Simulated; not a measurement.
## Structure search for LiCl

All numbers below come from DFT PBE, scalar-relativistic, plane waves, PAW. Settings: cutoff 420 eV, Γ-centred meshes spaced at most about 0.3 Å⁻¹ (2π included), Gaussian smearing. No spin polarisation.

Energies over the elements count from the elements' standard structures at the same level (Cl₂ as a molecule), with no fitted energy shifts.

All energies are static (0 K, no zero-point motion). Larger cells and other orderings weren't all tried, so the list isn't exhaustive. Weakly bound directions are ill-defined at this level, which has no dispersion term (R-3m, Cmcm, P4/mmm), and this can change margins and order among such cells. Kohn–Sham gaps at this level usually fall short of measured ones.

Invented guesses and database cells were relaxed alike, and ends that match in structure were merged. ΔE counts from the first row. Coordination counts Cl atoms around Li (those within 1.25 times the shortest such distance or 1.15 times the sum of covalent radii; a plus sign parts nearer from farther groups; a slash parts the counts of unlike sites). The ends were matched against large subsets of the Crystallography Open Database and the Materials Project, so a missing match doesn't prove that a structure is unreported.

```tsv
#	reached from	type and space group	atoms	Å³/atom	coordination	ΔE (meV/atom)	gap on mesh (eV)	in databases	checks
1	a Materials Project cell	wurtzite, P6_3mc (No. 186)	4	21.0	Li 4	0	5.94	Materials Project	no imaginary mode on a 2×2×1 q mesh
2	4-connected net, two elements alternating	P3m1 (No. 156)	10	21.0	Li 4	3	5.95	no match	no imaginary mode on a 2×2×1 q mesh
3	4-connected net, two elements alternating	P6_3mc (No. 186)	12	21.0	Li 4	3	5.95	no match	no imaginary mode on a 2×2×1 q mesh
4	4-connected net, two elements alternating	zinc blende, F-43m (No. 216)	2	21.0	Li 4	4	5.96	no match	no imaginary mode on a 4×4×4 q mesh
5	a relaxed cell, shaken at random and relaxed again	P-3m1 (No. 164)	4	20.1	Li 3+2	21	5.57	loose match only	-
6	a cell as deposited in COD	rock salt, Fm-3m (No. 225)	2	17.1	Li 6	26	6.26	COD	no imaginary mode on a 4×4×4 q mesh
7	4-connected net, two elements alternating	Pm-3n (No. 223)	12	26.0	Li 4	32	5.36	no match	no imaginary mode at Γ (other wave vectors untested)
8	close-packed anion layers stacked ABCB	P6_3/mmc (No. 194)	8	17.1	Li 6	34	6.21	no match	no imaginary mode on a 2×2×1 q mesh
9	ordered vacancies on the cation sites of antifluorite	R-3m (No. 166)	4	25.2	Li 4	37	5.75	no match	unstable against strain
10	4-connected net, two elements alternating	P3_221 (No. 154)	6	20.5	Li 4	39	5.81	no match	phonons real on a 1×1×2 q mesh, imaginary between its points (to 11i cm⁻¹, which can come from the interpolation)
11	4-connected net, two elements alternating, changed on relaxing	I4/mcm (No. 140)	8	22.5	Li 5	42	5.42	no match	-
12	4-connected net, two elements alternating	P6_422 (No. 181)	6	19.0	Li 4	59	5.70	no match	imaginary modes on a 2×2×1 q mesh (to 43i cm⁻¹)
13	4-connected net, two elements spread over the vertices	Pm (No. 6)	6	21.2	Li 4/5	62	5.53	no match	phonons real on a 1×2×1 q mesh, imaginary between its points (to 29i cm⁻¹, which can come from the interpolation)
14	4-connected net, two elements alternating	I-42m (No. 121)	10	27.6	Li 4	74	5.60	no match	no imaginary mode at Γ (other wave vectors untested)
15	4-connected net, two elements alternating, changed on relaxing	Cmcm (No. 63)	4	31.3	Li 3	101	5.34	no match	-
16	4-connected net, two elements alternating	I-4c2 (No. 120)	12	22.2	Li 2+2/4	119	4.30	no match	-
17	ordered vacancies on the cation sites of cuprite, changed on relaxing	P4/mmm (No. 123)	2	31.1	Li 4	130	4.84	no match	imaginary modes on a 4×4×2 q mesh (to 63i cm⁻¹)
18	4-connected net, two elements alternating	Pm-3m (No. 221)	6	20.7	Li 4	351	2.14	no match	-
```

The first two are tied within the noise. The first: Space group P6_3mc (No. 186), hexagonal, a = 3.925 Å, c = 6.289 Å. Around Li lie 4 Cl at 2.39 Å; Cl is surrounded by 4 Li at 2.39 Å. Its energy over the elements is −1.878 eV/atom. A negative formation energy is needed for stability but isn't enough: competing phases decide. The Crystallography Open Database (COD) lists a cell that the form in Fm-3m (No. 225) matches; that form lies 26 meV/atom higher at this level, which the functional's error, temperature or pressure may reverse in nature.

```xyz
4
Lattice="3.9254 0.0000 0.0000 -1.9627 3.3995 0.0000 0.0000 0.0000 6.2894" Properties=species:S:1:pos:R:3 pbc="T T T"
Li    1.9627    1.1332    5.5208
Li    0.0000    2.2663    2.3761
Cl    1.9627    1.1332    3.1272
Cl    0.0000    2.2663    6.2719
```

The second: Space group P3m1 (No. 156), trigonal, a = 3.908 Å, c = 15.845 Å. Around Li on its first site lie 4 Cl at 2.39 Å; Li on its second site has 4 Cl at 2.38–2.39 Å; Li on its third site is surrounded by 4 Cl at 2.38–2.39 Å; around Cl on its first site lie 4 Li at 2.38–2.39 Å; 6 more sites not described. Counting Cl atoms around Li, the first and the second both have Li 4. Shaken at random and relaxed again, row 10 came back. Shaken at random and relaxed again, row 13 came back. Shaken at random and relaxed again, row 14 came back. Shaken at random and relaxed again, row 15 falls into row 5, 80 meV/atom lower, so it is a saddle point or a shallow minimum. Shaken at random and relaxed again, row 16 falls into row 1, 119 meV/atom lower, so it is a saddle point or a shallow minimum. Shaken at random and relaxed again, row 2 came back. Shaken at random and relaxed again, row 3 came back. Shaken at random and relaxed again, row 4 came back. Shaken at random and relaxed again, row 6 came back. Shaken at random and relaxed again, row 7 came back. Shaken at random and relaxed again, row 8 came back. Cells without such a test can be saddle points.

```
Li Cl
1.0
     3.90783    0.00000    0.00000
    -1.95392    3.38428    0.00000
     0.00000    0.00000   15.84528
Li Cl
5 5
Direct
  0.33333 0.66667 0.12486
  0.33333 0.66667 0.52455
  0.66667 0.33333 0.72384
  0.00000 0.00000 0.92440
  0.66667 0.33333 0.32533
  0.33333 0.66667 0.67509
  0.00000 0.00000 0.07538
  0.66667 0.33333 0.87490
  0.33333 0.66667 0.27585
  0.66667 0.33333 0.47581
```
